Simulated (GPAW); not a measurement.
The system is BeTe.

```xyz
2
Lattice="0.0000 2.7700 2.7700 2.7700 0.0000 2.7700 2.7700 2.7700 0.0000" Properties=species:S:1:pos:R:3 pbc="T T T"
Te    4.1550    4.1550    4.1550
Be    0.0000    0.0000    0.0000
```

* Program: GPAW 26.7.0
* Task: relaxation of cell and atoms
* Functional: PBE
* Potentials or basis: GPAW PAW data sets (gpaw-data 1.2.1)
* Cutoff: 800 eV
* Basis: pw
* k mesh: 8 × 8 × 8
* Occupations: fermi-dirac, width 0.05 eV
* Spin: no spin polarisation

At the start: pressure 4.4 GPa; volume 21.25 Å³/atom.

Question: Where does the relaxation end?

Answer: Over 4 steps the energy falls by 19.5 meV/atom and the volume is 22.75 Å³/atom (+7.0 %); space group F-43m (No. 216, to 0.05 Å).

Step by step:
```
step  energy change (eV)  largest force (eV/Å)  pressure (GPa)  volume (Å³)
   1              0.0000                0.0000            4.42        42.51
   2             -0.0133                0.0000            3.52        43.05
   3             -0.0390                0.0000            0.20        45.34
   4             -0.0391                0.0000            0.01        45.49
```

Final structure:
```cif
data_structure
_symmetry_space_group_name_H-M 'P 1'
_symmetry_Int_Tables_number 1
_cell_length_a 4.0070
_cell_length_b 4.0070
_cell_length_c 4.0070
_cell_angle_alpha 60.000
_cell_angle_beta 60.000
_cell_angle_gamma 60.000
_cell_volume 45.49
loop_
_atom_site_label
_atom_site_type_symbol
_atom_site_fract_x
_atom_site_fract_y
_atom_site_fract_z
_atom_site_occupancy
Te1 Te 0.75000 0.75000 0.75000 1
Be1 Be 0.00000 0.00000 0.00000 1
```

Caveat: the real-space grid changes only in steps as the cell moves.

Timing: the PBE cell relaxation behind this (2 atoms in its input) took 2.1 min of wall time on one thread of AMD EPYC 7571. The host was shared with other jobs.
